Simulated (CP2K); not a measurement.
# TePd (P6_3/mmc) in CP2K: further runs

Aim: see how the results for TePd move with the level of theory and the settings. Levels: r2SCAN, SCAN, TASK. Tasks: band structure.

All numbers are computed with CP2K 2026.2; they aren't measurements. Logs are shortened: lines on timing, memory, paths and dates and some standing lists are left out, and cuts for length are marked.

## Step 1: The crystal as given

Symmetry: P6_3/mmc, No. 194, hexagonal system. Conventional cell: a = 4.152 Å, b = 4.152 Å, c = 5.672 Å, α = 90.00°, β = 90.00°, γ = 120.00°. Around Te (site symmetry -6m2) lie 6 Pd at 2.79 Å. Pd (site symmetry -3m) has 6 Te at 2.79 Å and 2 Pd at 2.84 Å as nearest neighbours.

## Step 2: Band structure, r2SCAN

File tepd_bands.inp:

```
&GLOBAL
  PROJECT tepd_bands
  RUN_TYPE ENERGY_FORCE
  PRINT_LEVEL LOW
&END GLOBAL
&FORCE_EVAL
  METHOD QS
  STRESS_TENSOR ANALYTICAL
  &DFT
    BASIS_SET_FILE_NAME BASIS_MOLOPT_UZH
    POTENTIAL_FILE_NAME POTENTIAL_UZH
    &MGRID
      CUTOFF 675
      REL_CUTOFF 60
      NGRIDS 4
    &END MGRID
    &QS
      METHOD GPW
      EPS_DEFAULT 1.0E-10
    &END QS
    &KPOINTS
      SCHEME MONKHORST-PACK 7 7 5
      GAMMA_CENTERED T
      SYMMETRY T
      SYMMETRY_BACKEND SPGLIB
    &END KPOINTS
    &SCF
      SCF_GUESS ATOMIC
      EPS_SCF 1.0E-6
      MAX_SCF 100
      ADDED_MOS 20
      CHOLESKY OFF
      EPS_EIGVAL 1.0E-7
      &DIAGONALIZATION ON
        ALGORITHM STANDARD
      &END DIAGONALIZATION
      &MIXING ON
        METHOD BROYDEN_MIXING
        ALPHA 0.4
        BETA 1.5
        NBUFFER 8
      &END MIXING
      &SMEAR ON
        METHOD FERMI_DIRAC
        ELECTRONIC_TEMPERATURE 1160.45
      &END SMEAR
    &END SCF
    &XC
      &XC_FUNCTIONAL
        &MGGA_X_R2SCAN
        &END MGGA_X_R2SCAN
        &MGGA_C_R2SCAN
        &END MGGA_C_R2SCAN
      &END XC_FUNCTIONAL
    &END XC
    &PRINT
      &KPOINTS ON
      &END KPOINTS
      &MULLIKEN ON
      &END MULLIKEN
      &MO ON
        ENERGIES T
        OCCUPATION_NUMBERS T
        &EACH
          QS_SCF 0
        &END EACH
        ADD_LAST NUMERIC
      &END MO
      &BAND_STRUCTURE
        FILE_NAME bands.bs
        ADDED_MOS 6
        &KPOINT_SET
          UNITS B_VECTOR
          NPOINTS 10
          SPECIAL_POINT GAMMA 0.00000000 0.00000000 0.00000000
          SPECIAL_POINT M 0.50000000 0.00000000 0.00000000
          SPECIAL_POINT K 0.33333333 0.33333333 0.00000000
          SPECIAL_POINT GAMMA 0.00000000 0.00000000 0.00000000
          SPECIAL_POINT A 0.00000000 0.00000000 0.50000000
          SPECIAL_POINT L 0.50000000 0.00000000 0.50000000
          SPECIAL_POINT H 0.33333333 0.33333333 0.50000000
          SPECIAL_POINT A 0.00000000 0.00000000 0.50000000
        &END KPOINT_SET
        &KPOINT_SET
          UNITS B_VECTOR
          NPOINTS 10
          SPECIAL_POINT L 0.50000000 0.00000000 0.50000000
          SPECIAL_POINT M 0.50000000 0.00000000 0.00000000
        &END KPOINT_SET
        &KPOINT_SET
          UNITS B_VECTOR
          NPOINTS 10
          SPECIAL_POINT K 0.33333333 0.33333333 0.00000000
          SPECIAL_POINT H 0.33333333 0.33333333 0.50000000
        &END KPOINT_SET
      &END BAND_STRUCTURE
    &END PRINT
  &END DFT
  &SUBSYS
    &CELL
      A 4.1521000000 0.0000000000 0.0000000000
      B -2.0760500000 3.5958240791 0.0000000000
      C 0.0000000000 0.0000000000 5.6719000000
      PERIODIC XYZ
    &END CELL
    &COORD
      Te  2.0760500002 1.1986080262 4.2539250000
      Te  -0.0000000002 2.3972160529 1.4179750000
      Pd  0.0000000000 0.0000000000 2.8359500000
      Pd  0.0000000000 0.0000000000 0.0000000000
    &END COORD
    &KIND Te
      BASIS_SET TZVP-MOLOPT-SCAN-GTH-q6
      POTENTIAL GTH-SCAN-q6
    &END KIND
    &KIND Pd
      BASIS_SET TZVP-MOLOPT-SCAN-GTH-q18
      POTENTIAL GTH-SCAN-q18
    &END KIND
    &PRINT
      &ATOMIC_COORDINATES ON
      &END ATOMIC_COORDINATES
      &CELL ON
      &END CELL
      &SYMMETRY ON
      &END SYMMETRY
    &END PRINT
  &END SUBSYS
  &PRINT
    &FORCES ON
    &END FORCES
    &STRESS_TENSOR ON
    &END STRESS_TENSOR
  &END PRINT
&END FORCE_EVAL
```

Potentials or basis: POTENTIAL_UZH Te GTH-SCAN-q6, Pd GTH-SCAN-q18; TZVP-MOLOPT-SCAN-GTH basis.

On the command line:

```console
$ OMP_NUM_THREADS=1 mpirun -n 3 cp2k.psmp -i tepd_bands.inp -o tepd_bands.out
```

tepd_bands.out:

```text

 CP2K| version string:                                       CP2K version 2026.2
 CP2K| Input file name                                            tepd_bands.inp

 GLOBAL| Force Environment number                                              1
 GLOBAL| Basis set file name                                    BASIS_MOLOPT_UZH
 GLOBAL| Potential file name                                       POTENTIAL_UZH
 GLOBAL| MM Potential file name                                     MM_POTENTIAL
 GLOBAL| Coordinate file name                                      __STD_INPUT__
 GLOBAL| Method name                                                        CP2K
 GLOBAL| Project name                                                 tepd_bands
 GLOBAL| Run type                                                   ENERGY_FORCE
 GLOBAL| FFT library                                                       FFTW3
 GLOBAL| Diagonalization library                                       ScaLAPACK
 GLOBAL| Cholesky decomposition library                                ScaLAPACK
 GLOBAL| DGEMM library                                                      BLAS
 GLOBAL| Direct generalized diagonalization requested                          F
 GLOBAL| Matrix multiplication library                                 ScaLAPACK
 GLOBAL| Global print level                                                  LOW
 GLOBAL| Total number of message passing processes                             3
 GLOBAL| Number of threads for this process                                    1
 GLOBAL| CPU model name                                                  UNKNOWN

 CELL| Volume [angstrom^3]:                                            84.682721
 CELL| Vector a [angstrom]:       4.152     0.000     0.000   |a| =     4.152100
 CELL| Vector b [angstrom]:      -2.076     3.596     0.000   |b| =     4.152100
 CELL| Vector c [angstrom]:       0.000     0.000     5.672   |c| =     5.671900
 CELL| Angle (b,c), alpha [degree]:                                    90.000000
 CELL| Angle (a,c), beta  [degree]:                                    90.000000
 CELL| Angle (a,b), gamma [degree]:                                   120.000000
 CELL| Numerically orthorhombic:                                              NO
 CELL| Periodicity                                                           XYZ

 CELL_REF| Volume [angstrom^3]:                                        84.682721
 CELL_REF| Vector a [angstrom     4.152     0.000     0.000   |a| =     4.152100
 CELL_REF| Vector b [angstrom    -2.076     3.596     0.000   |b| =     4.152100
 CELL_REF| Vector c [angstrom     0.000     0.000     5.672   |c| =     5.671900
 CELL_REF| Angle (b,c), alpha [degree]:                                90.000000
 CELL_REF| Angle (a,c), beta  [degree]:                                90.000000
 CELL_REF| Angle (a,b), gamma [degree]:                               120.000000
 CELL_REF| Numerically orthorhombic:                                          NO
 CELL_REF| Periodicity                                                       XYZ
[... 10 lines left out ...]

  Total number of            - Atomic kinds:                                   2
                             - Atoms:                                          4
                             - Shell sets:                                     4
                             - Shells:                                        36
                             - Primitive Cartesian functions:                 22
                             - Cartesian basis functions:                    118
                             - Spherical basis functions:                    104

  Maximum angular momentum of- Orbital basis functions:                        3
                             - Local part of the GTH pseudopotential:          2
                             - Non-local part of the GTH pseudopotential:      4

 MODULE QUICKSTEP: ATOMIC COORDINATES IN ANGSTROM

   Atom Kind Element         X             Y             Z       Z(eff)     Mass
      1    1 Te   52      2.076050      1.198608      4.253925   6.0000 127.6000
      2    1 Te   52     -0.000000      2.397216      1.417975   6.0000 127.6000
      3    2 Pd   46      0.000000      0.000000      2.835950  18.0000 106.4200
      4    2 Pd   46      0.000000      0.000000      0.000000  18.0000 106.4200

 Crystal Symmetry Information
       International Symbol:                                            P6_3/mmc
       Point Group Symbol:                                                 6/mmm
       Schoenflies Symbol:                                                 D6h^4
       Number of Symmetry Operations:                                         24

[... 62 lines left out ...]

 Extrapolation method: initial_guess

 Number of electrons:                                                         48
 Number of occupied orbitals:                                                 24
 Number of molecular orbitals:                                                44

 Number of orbital functions:                                                104
 Number of independent orbital functions:                                    104

 SCF WAVEFUNCTION OPTIMIZATION

  Step     Update method      Time    Convergence         Total energy    Change
  ------------------------------------------------------------------------------
     1 NoMix/Diag. 0.40E+00    3.1     0.47935575      -267.1806515200 -2.67E+02
     2 Broy./Diag. 0.40E+00    4.1     0.16987004      -271.3350838111 -4.15E+00
     3 Broy./Diag. 0.40E+00    4.1     0.10147637      -267.9170335754  3.42E+00
     4 Broy./Diag. 0.40E+00    4.2     0.05256404      -266.5941691769  1.32E+00
     5 Broy./Diag. 0.40E+00    4.2     0.00618736      -266.6513002319 -5.71E-02
     6 Broy./Diag. 0.40E+00    4.1     0.00351021      -266.6045953782  4.67E-02
     7 Broy./Diag. 0.40E+00    4.1     0.00079688      -266.5792827330  2.53E-02
     8 Broy./Diag. 0.40E+00    4.1     0.00089818      -266.5733002057  5.98E-03
     9 Broy./Diag. 0.40E+00    4.1     0.00020170      -266.5687942717  4.51E-03
    10 Broy./Diag. 0.40E+00    4.1     0.00016974      -266.5694226897 -6.28E-04
    11 Broy./Diag. 0.40E+00    4.1     0.00004117      -266.5699355104 -5.13E-04
    12 Broy./Diag. 0.40E+00    4.1     0.00002221      -266.5703093441 -3.74E-04
    13 Broy./Diag. 0.40E+00    4.1     0.00000342      -266.5701444312  1.65E-04
    14 Broy./Diag. 0.40E+00    4.1     0.00000226      -266.5701384824  5.95E-06
    15 Broy./Diag. 0.40E+00    4.1     0.00000020      -266.5701534116 -1.49E-05

  *** SCF run converged in    15 steps ***

  Electronic density on regular grids:        -47.9999999994        0.0000000006
  Core density on regular grids:               47.9999999954       -0.0000000046
  Total charge density on r-space grids:       -0.0000000039
  Total charge density g-space grids:          -0.0000000039

  Overlap energy of the core charge distribution:               0.00000000003282
  Self energy of the core charge distribution:               -469.86811833648176
  Core Hamiltonian energy:                                    110.53507305924876
  Hartree energy:                                             121.54971208405212
  Exchange-correlation energy:                                -28.78443152896440
  Electronic entropic energy:                                  -0.00238868819679
  Fermi energy:                                                 0.36414247317741

  Total energy:                                              -266.57015341160633
  Total energy (extrapolated to T->0):                       -266.56895906750793

 MO| EIGENVALUES AND OCCUPATION NUMBERS FOR K POINT 1
 MO|
 MO|  Index      Eigenvalue [a.u.]        Eigenvalue [eV]             Occupation
 MO|      1              -2.829310             -76.989432               2.000000
 MO|      2              -2.829136             -76.984705               2.000000
 MO|      3              -1.545390             -42.052213               2.000000
 MO|      4              -1.545322             -42.050342               2.000000
 MO|      5              -1.545174             -42.046309               2.000000
 MO|      6              -1.545107             -42.044499               2.000000
[... 386 lines left out ...]
 MO|     43               1.063520              28.939855               0.000000
 MO|     44               1.134340              30.866949               0.000000
 MO| Sum:                                                              47.999993
 MO| E(Fermi):            0.364142 a.u.          9.908821 eV

 !-----------------------------------------------------------------------------!
                     Mulliken Population Analysis

 #  Atom  Element  Kind  Atomic population                           Net charge
       1     Te       1          5.554457                              0.445543
       2     Te       1          5.554456                              0.445544
       3     Pd       2         18.445543                             -0.445543
       4     Pd       2         18.445544                             -0.445544
 # Total charge                             48.000000                 -0.000000

 !-----------------------------------------------------------------------------!

 KPOINTS| Band Structure Calculation
 KPOINTS| Number of k-point sets                                               3
 KPOINTS| Number of added MOs/bands                                            6
 KPOINTS| Number of k-points in set    1                                      71
 KPOINTS| In units of b-vector [2pi/Bohr]
 KPOINTS| Special point     1       GAMMA     0.000000     0.000000     0.000000
 KPOINTS| Special point     2           M     0.500000     0.000000     0.000000
 KPOINTS| Special point     3           K     0.333333     0.333333     0.000000
 KPOINTS| Special point     4       GAMMA     0.000000     0.000000     0.000000
 KPOINTS| Special point     5           A     0.000000     0.000000     0.500000
 KPOINTS| Special point     6           L     0.500000     0.000000     0.500000
 KPOINTS| Special point     7           H     0.333333     0.333333     0.500000
 KPOINTS| Special point     8           A     0.000000     0.000000     0.500000
 KPOINTS| Number of k-points in set    2                                      11
 KPOINTS| In units of b-vector [2pi/Bohr]
 KPOINTS| Special point     1           L     0.500000     0.000000     0.500000
 KPOINTS| Special point     2           M     0.500000     0.000000     0.000000
 KPOINTS| Number of k-points in set    3                                      11
 KPOINTS| In units of b-vector [2pi/Bohr]
 KPOINTS| Special point     1           K     0.333333     0.333333     0.000000
 KPOINTS| Special point     2           H     0.333333     0.333333     0.500000

 ENERGY| Total FORCE_EVAL ( QS ) energy [hartree]           -266.570152331139639

 FORCES| Atomic forces [hartree/bohr]
 FORCES|   Atom     x               y               z               |f|
 FORCES|      1 -1.11924560E-09  2.37576976E-09 -2.43992944E-09   3.58472431E-09
 FORCES|      2  1.23024410E-09 -2.76805753E-09 -1.85062246E-09   3.54971077E-09
 FORCES|      3 -3.74655401E-11  1.39474636E-09  1.00444072E-09   1.71919232E-09
 FORCES|      4  3.29472437E-11 -1.19220603E-09  3.83169376E-09   4.01301854E-09
 FORCES| Sum     1.06480203E-10 -1.89747445E-10  5.45582577E-10
 FORCES| Total atomic force                                       5.87369113E-10

 STRESS| Analytical stress tensor [bar]
 STRESS|                        x                   y                   z
 STRESS|      x        6.37490641716E+04  -6.66369784575E-03   2.13832595264E-09
 STRESS|      y       -6.66369784575E-03   6.37490531663E+04  -1.66783755708E-07
 STRESS|      z        2.13832595264E-09  -1.66783755708E-07   7.04395677419E+04
 STRESS| 1/3 Trace                                             6.59792283599E+04
 STRESS| Determinant                                           2.86262351702E+14

 STRESS| Eigenvectors and eigenvalues of the analytical stress tensor [bar]
 STRESS|                        1                   2                   3
 STRESS| Eigenvalues   6.37490500269E+04   6.37490673109E+04   7.04395677419E+04
 STRESS|      x           0.426184297992      0.904636360172      0.000000000000
 STRESS|      y           0.904636360172     -0.426184297992     -0.000000000025
 STRESS|      z           0.000000000022     -0.000000000011      1.000000000000
```

It took 85 s on 3 MPI ranks of Arm Neoverse V1, shared host.

Results:

- Free energy: -7253.7427 eV
- Pressure: 6.6 GPa
- Band gap on the k mesh: none (metal or under the smearing width)
- Mulliken charges: Te +0.45; Pd -0.45 e

Levels at the corners of the path, in eV from the Fermi level:
| point | band 21 | band 22 | band 23 | band 24 | band 25 | band 26 | band 27 | band 28 |
| --- | --- | --- | --- | --- | --- | --- | --- | --- |
| Γ | -1.33 | -1.33 | -0.33 | 0.27 | 1.83 | 1.83 | 2.88 | 3.84 |
| M | -2.52 | -2.36 | -2.33 | -1.59 | 0.89 | 2.26 | 4.36 | 4.47 |
| K | -2.44 | -2.34 | -1.21 | -1.21 | -0.45 | -0.45 | 3.32 | 6.30 |
| Γ | -1.33 | -1.33 | -0.33 | 0.27 | 1.83 | 1.83 | 2.88 | 3.84 |
| A | -1.95 | -1.95 | 0.82 | 0.82 | 0.82 | 0.82 | 5.06 | 5.06 |
| L | -2.83 | -2.83 | -0.50 | -0.50 | 0.49 | 0.49 | 3.69 | 3.69 |
| H | -2.44 | -2.44 | -2.14 | -2.14 | 2.11 | 2.11 | 5.90 | 5.90 |
| A | -1.95 | -1.95 | 0.82 | 0.82 | 0.82 | 0.82 | 5.06 | 5.06 |
| L | -2.83 | -2.83 | -0.50 | -0.50 | 0.49 | 0.49 | 3.69 | 3.69 |
| M | -2.52 | -2.36 | -2.33 | -1.59 | 0.89 | 2.26 | 4.36 | 4.47 |
| K | -2.44 | -2.34 | -1.21 | -1.21 | -0.45 | -0.45 | 3.32 | 6.30 |
| H | -2.44 | -2.44 | -2.14 | -2.14 | 2.11 | 2.11 | 5.90 | 5.90 |

Caveat: Mulliken charges move with the basis; spin-orbit coupling is left out, which moves the levels of the heavy elements; the basis of atomic orbitals isn't converged, which shifts pressures, moduli and gaps.

## Step 3: Band structure, SCAN

tepd_bands.inp: that of step 2 with these lines changed.

```diff
@@ -18,3 +18,3 @@
       METHOD GPW
-      EPS_DEFAULT 1.0E-10
+      EPS_DEFAULT 1.0E-9
     &END QS
@@ -44,3 +44,3 @@
         METHOD FERMI_DIRAC
-        ELECTRONIC_TEMPERATURE 1160.45
+        ELECTRONIC_TEMPERATURE 116.05
       &END SMEAR
@@ -49,6 +49,6 @@
       &XC_FUNCTIONAL
-        &MGGA_X_R2SCAN
-        &END MGGA_X_R2SCAN
-        &MGGA_C_R2SCAN
-        &END MGGA_C_R2SCAN
+        &MGGA_X_SCAN
+        &END MGGA_X_SCAN
+        &MGGA_C_SCAN
+        &END MGGA_C_SCAN
       &END XC_FUNCTIONAL
@@ -68,8 +68,13 @@
       &END MO
+      &LOWDIN ON
+      &END LOWDIN
+      &HIRSHFELD ON
+        SHAPE_FUNCTION DENSITY
+      &END HIRSHFELD
       &BAND_STRUCTURE
         FILE_NAME bands.bs
-        ADDED_MOS 6
+        ADDED_MOS 4
         &KPOINT_SET
           UNITS B_VECTOR
-          NPOINTS 10
+          NPOINTS 8
           SPECIAL_POINT GAMMA 0.00000000 0.00000000 0.00000000
@@ -85,3 +90,3 @@
           UNITS B_VECTOR
-          NPOINTS 10
+          NPOINTS 8
           SPECIAL_POINT L 0.50000000 0.00000000 0.50000000
@@ -91,3 +96,3 @@
           UNITS B_VECTOR
-          NPOINTS 10
+          NPOINTS 8
           SPECIAL_POINT K 0.33333333 0.33333333 0.00000000
@@ -124,4 +129,2 @@
       &END CELL
-      &SYMMETRY ON
-      &END SYMMETRY
     &END PRINT
```

Potentials or basis: POTENTIAL_UZH Te GTH-SCAN-q6, Pd GTH-SCAN-q18; TZVP-MOLOPT-SCAN-GTH basis.

On the command line:

```console
$ OMP_NUM_THREADS=1 mpirun -n 3 cp2k.psmp -i tepd_bands.inp -o tepd_bands.out
```

It took 73 s on 3 MPI ranks of Arm Neoverse V1, shared host.

Results (log left out):

| Quantity | Value |
| --- | --- |
| Free energy | -7252.8676 eV |
| Pressure | 5.7 GPa |
| Band gap on the k mesh | none (metal or under the smearing width) |
| Mulliken charges | Te +0.58; Pd -0.58 e |
| Hirshfeld charges | Te -0.16; Pd +0.16 e |

Stress tensor (GPa, compression positive):
```
5.60 0.00 0.00
0.00 5.60 0.00
0.00 0.00 5.98
```

Levels at the corners of the path, in eV from the Fermi level:
```csv
point,band 22,band 23,band 24,band 25,band 26,band 27
Γ,-1.42,-0.40,0.20,1.77,1.77,2.74
M,-2.46,-2.44,-1.70,0.82,2.19,4.27
K,-2.46,-1.30,-1.30,-0.54,-0.54,3.17
Γ,-1.42,-0.40,0.20,1.77,1.77,2.74
A,-2.07,0.74,0.74,0.74,0.74,4.91
L,-2.94,-0.59,-0.59,0.40,0.40,3.55
H,-2.54,-2.24,-2.24,2.04,2.04,5.75
A,-2.07,0.74,0.74,0.74,0.74,4.91
L,-2.94,-0.59,-0.59,0.40,0.40,3.55
M,-2.46,-2.44,-1.70,0.82,2.19,4.27
K,-2.46,-1.30,-1.30,-0.54,-0.54,3.17
H,-2.54,-2.24,-2.24,2.04,2.04,5.75
```

Caveat: Mulliken charges move with the basis; spin-orbit coupling is left out, which moves the levels of the heavy elements; the basis of atomic orbitals isn't converged, which shifts pressures, moduli and gaps.

(Continued in part 2 of 2.)
